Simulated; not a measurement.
# B5H9: gradients and densities at the nuclei

What field gradients would nuclear probes meet in B5H9? The gradients are computed first, then checked by further runs. The cell is a computed entry of the Materials Project. Planned: a single point, then r2SCAN, then a check of preconditioner, then PBEsol, then a check of grid.

Computed with an electronic-structure code (DFT, PBE, plane-wave PAW, default files, scalar-relativistic, as far as a step names no other, unless a step's input says otherwise).

## Step 1: The starting structure

Symmetry: I4mm, No. 107, tetragonal system. The conventional cell has a = 7.246 Å, b = 7.246 Å, c = 5.310 Å, α = 90.00°, β = 90.00°, γ = 90.00°. B (site symmetry 4mm) is surrounded by 1 H at 1.18 Å. Around B (site symmetry m) lie 3 H at 1.18 to 1.35 Å. Around H (site symmetry 4mm) lie 1 B at 1.18 Å. Around H (site symmetry m) lie 1 B at 1.18 Å. H (site symmetry m) is surrounded by 2 B at 1.35 Å.

As a file:

```
CELL_PARAMETERS angstrom
-3.62297 3.62297 2.65504
3.62297 -3.62297 2.65504
3.62297 3.62297 -2.65504
ATOMIC_POSITIONS crystal
B 0.23037 0.23037 0.00000
B 0.19335 0.01893 0.17442
B 0.84452 0.01893 0.82558
B 0.01893 0.19335 0.17442
B 0.01893 0.84452 0.82558
H 0.45312 0.45312 0.00000
H 0.38119 0.04467 0.33653
H 0.70814 0.04467 0.66347
H 0.04467 0.38119 0.33653
H 0.04467 0.70814 0.66347
H 0.98120 0.71835 0.00000
H 0.71835 0.98120 0.00000
H 0.71835 0.71835 0.73715
H 0.98120 0.98120 0.26285
```

## Step 2: First run, atoms as given

File input.yaml:

```yaml
crystal:
  lattice:
    - [-3.62296829, 3.62296829, 2.65503644]
    - [3.62296829, -3.62296829, 2.65503644]
    - [3.62296829, 3.62296829, -2.65503644]
  atoms:
    - { symbol: B, position: [0.23037062, 0.23037062, 0.0] }
    - { symbol: B, position: [0.19335087, 0.01893375, 0.17441712] }
    - { symbol: B, position: [0.84451663, 0.01893375, 0.82558288] }
    - { symbol: B, position: [0.01893375, 0.19335087, 0.17441712] }
    - { symbol: B, position: [0.01893375, 0.84451663, 0.82558288] }
    - { symbol: H, position: [0.45311737, 0.45311737, 0.0] }
    - { symbol: H, position: [0.38119236, 0.044666, 0.33652636] }
    - { symbol: H, position: [0.70813964, 0.044666, 0.66347364] }
    - { symbol: H, position: [0.044666, 0.38119236, 0.33652636] }
    - { symbol: H, position: [0.044666, 0.70813964, 0.66347364] }
    - { symbol: H, position: [0.98120447, 0.71835203, 0.0] }
    - { symbol: H, position: [0.71835203, 0.98120447, 0.0] }
    - { symbol: H, position: [0.71835203, 0.71835203, 0.73714756] }
    - { symbol: H, position: [0.98120447, 0.98120447, 0.26285244] }
kpoints:
  mp_grid: { grid: [7, 7, 7] }
scf:
  occupations: { method: fermi_dirac, width: 0.05 }
hamiltonian:
  xc: pbe
  pseudopotentials: { kind: paw }
output:
  forces: true
  stress: true
  populations: true
  efg:
    quadrupole_moments_barn: { B: 0.04059, H: 0.00285783 }
    contact_densities: true
  write_density: true
  write_potential: true
  elf: true
  volumetric_format: npy
```

Run with:

```
> dft run input.yaml --threads 1 --pin off --max-ram 2560MiB --backend cpu --events-out ev --progress --plain --runs-dir out
```

The log of the run:

```text
Warning: RAYON_NUM_THREADS=1 ignored (pool sized by the plan → 1); use --threads N
Engine: dft, aarch64-unknown-linux-gnu
Pseudopotentials: kind: paw
Pseudopotential: B, paw, valence charge 3, recommended cutoff 420 eV (normal), B.paw
Pseudopotential: H, paw, valence charge 1, recommended cutoff 420 eV (normal), H.paw
Functional definition: PBE
  parameter kappa = 0.804
  parameter beta = 0.06672455060314922
  exchange = pbe_x(kappa = kappa, mu = beta*pi^2/3)
  correlation = pbe_c(beta = beta)
Crystal: 14 atoms, lattice volume = 139.399 Å³
Basis set: ecut = 420 eV, 2713 PW (Γ), exchange–correlation on 80×80×80 points (8 copies of the dense FFT grid, shifted against one another)
Bands: 26, of which v1, the nominal top of the filled ones, is band 12 counted from 1 (11 counted from 0)
Symmetry: 8 space group operations
Space group: I4mm (ITA 107), of the structure as read, at distance tolerance 5.2e-5 Å
k-points: 40 of 343 (time reversal used)
Non-local potential: B, projectors of the file, l = 0: 2, l = 1: 2, l = 2: 1
Non-local potential: H, projectors of the file, l = 0: 2, l = 1: 1
PAW form: soft (Blöchl's): semilocal exchange-correlation on the pseudo side does not see the compensation charge
PAW one-centre angular grid: B, 110 points (default); XC on 64 Gauss nodes
PAW one-centre angular grid: H, 110 points (default); XC on 64 Gauss nodes
Initial density: superposition of atomic densities (neutral atoms: chi_scale 0, normalization atom), corrected by the library's trained network
Initial wavefunctions: pseudopotential atomic-orbital guess
Functional: x = pbe(κ = 0.804, μ = 0.2195149727645171), c = pbe(β = 0.06672455060314922)
SCF iter   1: F=—  HF=-923.145200 eV  |F-HF|=—  |Δ(HF+E_count)|=         —  Δρ=3.68e-3  dr2=1.39e-2  ethr=1.77e-3  ⟨swp⟩=6.2  Hψ=5844  notcnv=0  defer=55
preconditioner: auto → none  [insulator: Δε(μ)=5.737 eV  Ē_g=13.301 eV  σ=0.050 eV  W_gap=1.00  n_scr=16 (ndim 8)  ℏωp=15.4 eV  f_vac=0.099  D(μ)=0.00/eV (n_scr^D=0)  ε∞_Penn≈2.3]
SCF iter   2: F=—  HF=-923.145969 eV  |F-HF|=—  |Δ(HF+E_count)|=   7.69e-4  Δρ=1.63e-3  dr2=2.29e-3  ethr=5.79e-5  ⟨swp⟩=2.5  Hψ=2009  notcnv=0  defer=202
SCF iter   3: F=—  HF=-923.147043 eV  |F-HF|=—  |Δ(HF+E_count)|=   1.07e-3  Δρ=5.10e-4  dr2=4.07e-4  ethr=9.53e-6  ⟨swp⟩=2.2  Hψ=1088  notcnv=0  defer=202
SCF iter   4: F=—  HF=-923.147066 eV  |F-HF|=—  |Δ(HF+E_count)|=   2.35e-5  Δρ=1.24e-4  dr2=9.53e-6  ethr=1.70e-6  ⟨swp⟩=2.2  Hψ=1161  notcnv=0  defer=202
SCF iter   5: F=—  HF=-923.147093 eV  |F-HF|=—  |Δ(HF+E_count)|=   2.71e-5  Δρ=2.48e-5  dr2=9.58e-7  ethr=3.97e-8  ⟨swp⟩=2.1  Hψ=1200  notcnv=0  defer=202
SCF iter   6: F=—  HF=-923.147094 eV  |F-HF|=—  |Δ(HF+E_count)|=   4.19e-7  Δρ=7.80e-6  dr2=1.38e-7  ethr=4.17e-10  ⟨swp⟩=15.9  Hψ=8133  notcnv=0
SCF iter   7: F=-923.147094 eV  HF=-923.147094 eV  |F-HF|=9.23e-9  |Δ(HF+E_count)|=   4.28e-9  Δρ=2.35e-6  dr2=1.43e-8  ethr=4.17e-10  ⟨swp⟩=9.1  Hψ=4635  notcnv=0
SCF 1 converged in 7 iterations: F = -923.147094 eV  dr2 = 1.43e-8
SCF converged after 7 iterations
Free energy (F): -923.147094 eV
Harris-Foulkes:  -923.147094 eV  (|F-HF|=9.23e-9)
Internal energy: -923.147094 eV  (E = F + TS)
E sigma→0 (E₀):  -923.147094 eV
Fermi energy:    0.522407 eV
--- Per-component energies (eV) ---
  E_band       = -150.504193
  E_kinetic    = 371.151666
  E_local      = -844.935764  (includes V_loc(G=0)·N_el)
  E_nonlocal   = 72.520165
  E_hartree    = 282.486384
  E_xc         = -241.393614
  E_vxc        = -294.300380  (∫ρ·V_xc dr)
  E_paw        = -398.384099  (= ΣΔE_a)
  E_vpaw       = -19.903319  (= ΣTr[D̂ρ^β])
  E_aug_tail   = -0.011528  (compensation charges beyond the density's cutoff)
  E_ewald      = -164.580305
  E_smearing   = -0.000000  (= −TS)
  E_closure    = 0.000000  (closes the sum)
  Σ components = -923.147094   (vs F -923.147094, Δ=0.00e0)
--- Forces (eV/Å), atoms counted from 1 ---
  atom   1  B      0.00000000    -0.00000000    -0.01362036
  atom   2  B      0.00000000    -0.17838275     0.03370684
  atom   3  B      0.00000000     0.17838275     0.03370684
  atom   4  B     -0.17838275     0.00000000     0.03370684
  atom   5  B      0.17838275     0.00000000     0.03370684
  atom   6  H      0.00000000     0.00000000     0.13188267
  atom   7  H      0.00000000     0.15249149     0.01166759
  atom   8  H      0.00000000    -0.15249149     0.01166759
  atom   9  H      0.15249149    -0.00000000     0.01166759
  atom  10  H     -0.15249149     0.00000000     0.01166759
  atom  11  H     -0.03537720     0.03537720    -0.07494961
  atom  12  H      0.03537720    -0.03537720    -0.07494961
  atom  13  H     -0.03537720    -0.03537720    -0.07494961
  atom  14  H      0.03537720     0.03537720    -0.07494961
  max |Σ_I F_I| component: 3.84e-5 eV/Å
--- Stress (GPa, compression-positive) ---
        1.033524       0.000000       0.000000
        0.000000       1.033524       0.000000
        0.000000      -0.000000       1.281663
  P = ⅓ Tr σ = 1.1162 GPa (11.162 kbar)
--- PAW observables at the nuclei: V_zz in 10²¹ V/m², potentials from the cell's mean, atoms counted from 1 ---
  atom   1  B  V_zz =    -0.479435   η = 0.0000   by run symmetry: allowed   C_q = -0.4705 MHz
            electrostatic potential = -317.836459 V   contact ρ = 486.067689 e/Å³
  atom   2  B  V_zz =    -1.916273   η = 0.5137   by run symmetry: allowed   C_q = -1.8807 MHz
            electrostatic potential = -316.245862 V   contact ρ = 486.394244 e/Å³
  atom   3  B  V_zz =    -1.916273   η = 0.5137   by run symmetry: allowed   C_q = -1.8807 MHz
            electrostatic potential = -316.245862 V   contact ρ = 486.394244 e/Å³
  atom   4  B  V_zz =    -1.916273   η = 0.5137   by run symmetry: allowed   C_q = -1.8807 MHz
            electrostatic potential = -316.245862 V   contact ρ = 486.394244 e/Å³
  atom   5  B  V_zz =    -1.916273   η = 0.5137   by run symmetry: allowed   C_q = -1.8807 MHz
            electrostatic potential = -316.245862 V   contact ρ = 486.394244 e/Å³
  atom   6  H  V_zz =    +2.180528   η = 0.0000   by run symmetry: allowed   C_q = +0.1507 MHz
            electrostatic potential = -35.957770 V   contact ρ = 3.158088 e/Å³
  atom   7  H  V_zz =    +2.075212   η = 0.0520   by run symmetry: allowed   C_q = +0.1434 MHz
            electrostatic potential = -35.521520 V   contact ρ = 3.153017 e/Å³
  atom   8  H  V_zz =    +2.075212   η = 0.0520   by run symmetry: allowed   C_q = +0.1434 MHz
            electrostatic potential = -35.521520 V   contact ρ = 3.153017 e/Å³
  atom   9  H  V_zz =    +2.075212   η = 0.0520   by run symmetry: allowed   C_q = +0.1434 MHz
            electrostatic potential = -35.521520 V   contact ρ = 3.153017 e/Å³
  atom  10  H  V_zz =    +2.075212   η = 0.0520   by run symmetry: allowed   C_q = +0.1434 MHz
            electrostatic potential = -35.521520 V   contact ρ = 3.153017 e/Å³
  atom  11  H  V_zz =    -0.974045   η = 0.0356   by run symmetry: allowed   C_q = -0.0673 MHz
            electrostatic potential = -33.042192 V   contact ρ = 2.993272 e/Å³
  atom  12  H  V_zz =    -0.974045   η = 0.0356   by run symmetry: allowed   C_q = -0.0673 MHz
            electrostatic potential = -33.042192 V   contact ρ = 2.993272 e/Å³
  atom  13  H  V_zz =    -0.974045   η = 0.0356   by run symmetry: allowed   C_q = -0.0673 MHz
            electrostatic potential = -33.042192 V   contact ρ = 2.993272 e/Å³
  atom  14  H  V_zz =    -0.974045   η = 0.0356   by run symmetry: allowed   C_q = -0.0673 MHz
            electrostatic potential = -33.042192 V   contact ρ = 2.993272 e/Å³
--- Band table (eV; the first three rows and the last of 40) ---
  k-point 0: bands = ["-14.3178", "-9.4643", "-9.4643", "-7.6619", "-6.2064", "-6.0321", "-5.2320", "-4.1549", "-3.8550", "-3.8550", "-2.5863", "-2.5863", "3.3252", "4.4047", "4.4047", "4.6363", "6.1665", "6.8413", "7.0205", "7.9505", "8.4722", "8.4722", "9.6082", "9.8019", "10.2207", "10.2207"]
  k-point 1: bands = ["-14.3096", "-9.5336", "-9.4629", "-7.6536", "-6.1243", "-5.9859", "-5.2224", "-4.1793", "-3.9114", "-3.8828", "-2.5997", "-2.5689", "3.4487", "4.4648", "4.5318", "4.8805", "6.0347", "6.7600", "7.0217", "7.1442", "8.4604", "9.2081", "9.3411", "9.4266", "9.7312", "10.2388"]
  k-point 2: bands = ["-14.2909", "-9.6767", "-9.4598", "-7.6449", "-6.0325", "-5.7607", "-5.1989", "-4.2771", "-4.0378", "-3.9464", "-2.6296", "-2.5078", "3.7673", "4.6189", "4.8391", "5.4101", "5.7688", "6.2185", "6.6281", "7.4432", "8.2837", "8.7725", "8.7851", "9.0293", "9.6989", "9.9020"]
  k-point 39: bands = ["-14.2414", "-9.6945", "-9.6850", "-7.6920", "-5.9915", "-5.6849", "-5.4769", "-4.3150", "-3.7062", "-3.6504", "-2.4106", "-2.3976", "4.4810", "4.7366", "4.8057", "5.1139", "5.5295", "6.1434", "6.2059", "6.3533", "6.5306", "7.6455", "8.5454", "10.0304", "10.7336", "10.9431"]
--- Löwdin populations: 14 sites ---
  site symbol       q [e]
     0      B      3.1961
     1      B      3.1470
     2      B      3.1470
     3      B      3.1470
     4      B      3.1470
     5      H      0.9495
     6      H      0.9058
     7      H      0.9058
     8      H      0.9058
     9      H      0.9058
    10      H      0.7863
    11      H      0.7863
    12      H      0.7863
    13      H      0.7863
  spilling = 0.020734 (of n_electrons = 24.000000)
```

It took 22 s on 1 thread of Arm Neoverse V1, shared host; peak memory 0.41 GiB.

The run ends with gap on the mesh 5.72 eV, largest force 0.182 eV/Å, pressure 1.1 GPa.

Site by site (atoms counted from 1):

| site | atoms | first shell | V_zz (10²¹ V/m²) | η | C_Q (MHz) |
| --- | --- | --- | --- | --- | --- |
| B1 | 1 | 1 H at 1.18 Å, 4 B at 1.69 Å | -0.48 | 0.00 | -0.471 (¹¹B) |
| B2 | 2, 3, 4, 5 | 3 H at 1.18–1.35 Å, 3 B at 1.69–1.79 Å | -1.92 | 0.51 | -1.88 (¹¹B) |
| H6 | 6 | 1 B at 1.18 Å | 2.18 | 0.00 | 0.151 (²H) |
| H7 | 7, 8, 9, 10 | 1 B at 1.18 Å | 2.08 | 0.05 | 0.143 (²H) |
| H11 | 11, 12, 13, 14 | 2 B at 1.35 Å, angle 83° | -0.97 | 0.04 | -0.067 (²H) |

C_Q = eQV_zz/h, which is 24.18 MHz for Q = 1 b and V_zz = 10²¹ V/m²; η = (V_xx − V_yy)/V_zz. Nuclear quadrupole moments: year-2017 set (Pyykkö).

Direction of the V_zz axis (Cartesian unit vector):

| site | atom | x | y | z |
| --- | --- | --- | --- | --- |
| B1 | 1 | 0.00 | 0.00 | 1.00 |
| B2 | 2 | 0.00 | 0.95 | -0.30 |
| H6 | 6 | 0.00 | 0.00 | 1.00 |
| H7 | 7 | 0.00 | 0.99 | 0.12 |
| H11 | 11 | -0.62 | 0.62 | 0.48 |

The maps below are laid out on this run's own conventional cell (a, b, c = 7.246, 7.246, 5.310 Å).

Density in a lattice plane of the grid's cell (edges 7.25 and 7.25 Å, at 0.455 of the third edge), which holds B and H.

Ten even steps from '0' (0.00 e/Å³) to '9' (1.99 e/Å³):
```
100000000000000000000000
000000000001210000000000
000000000014741000000000
000000000015851000000000
000000000024542000000000
000000000123232100000000
000000001233233210000000
000011112334443321111000
000244333443334433344200
001497531343234313579410
000244333443334433344200
000011112334443321111000
000000001233233210000000
000000000123232100000000
000000000024542000000000
000000000015851000000000
000000000014741000000000
000000000001210000000000
100000000000000000000000
110000000000000000000001
```
Columns run along the first of these edges and rows up along the second, over one cell in 24 and 20 even steps from the bottom left corner. Atoms in the plane (fractional): B at (0.50, 0.33), B at (0.50, 0.67), B at (0.67, 0.50), B at (0.33, 0.50), H at (0.50, 0.16), H at (0.50, 0.84), H at (0.84, 0.50), H at (0.16, 0.50).

ELF in the same plane.

Ten even steps from ' ' (0.00) to '@' (1.00):
```
@@@@##--          ..--++**++--..          --##@@
##**--..        ..##@@@@@@@@@@##..        ..--**
::..            --%%@@@@@@@@@@%%--            ..
                ::##@@@@@@@@@@##::              
                ..==##@@@@@@##==..              
              ..::----......----::..            
    ::++++==::::==++++::  ::++++==::::==++++::  
  ..%%@@@@%%**--==####**++**####==--**%%@@@@%%..
  --@@@@@@@@%%--..++##++==++##++..--%%@@@@@@@@--
  ==@@@@@@@@@@::  ::++==--==++::  ::@@@@@@@@@@==
  --@@@@@@@@%%--..++##++==++##++..--%%@@@@@@@@--
  ..%%@@@@%%**--==####**++**####==--**%%@@@@%%..
    ::++++==::::==++++::  ::++++==::::==++++::  
              ..::----......----::..            
                ..==##@@@@@@##==..              
                ::##@@@@@@@@@@##::              
::..            --%%@@@@@@@@@@%%--            ..
##**--..        ..##@@@@@@@@@@##..        ..--**
@@@@##--          ..--++**++--..          --##@@
@@@@%%==                                  ==%%@@
```
Columns run along the first of these edges and rows up along the second, over one cell in 24 and 20 even steps from the bottom left corner. Atoms in the plane (fractional): B at (0.50, 0.33), B at (0.50, 0.67), B at (0.67, 0.50), B at (0.33, 0.50), H at (0.50, 0.16), H at (0.50, 0.84), H at (0.84, 0.50), H at (0.16, 0.50).

Both are smooth fields of the valence electrons: close to the nuclei they are not physical.

Outside the cores ELF peaks at 1.00 at H; 0.88 on the B–B line, 0.9 Å from B.

[end of part 1 of 3]
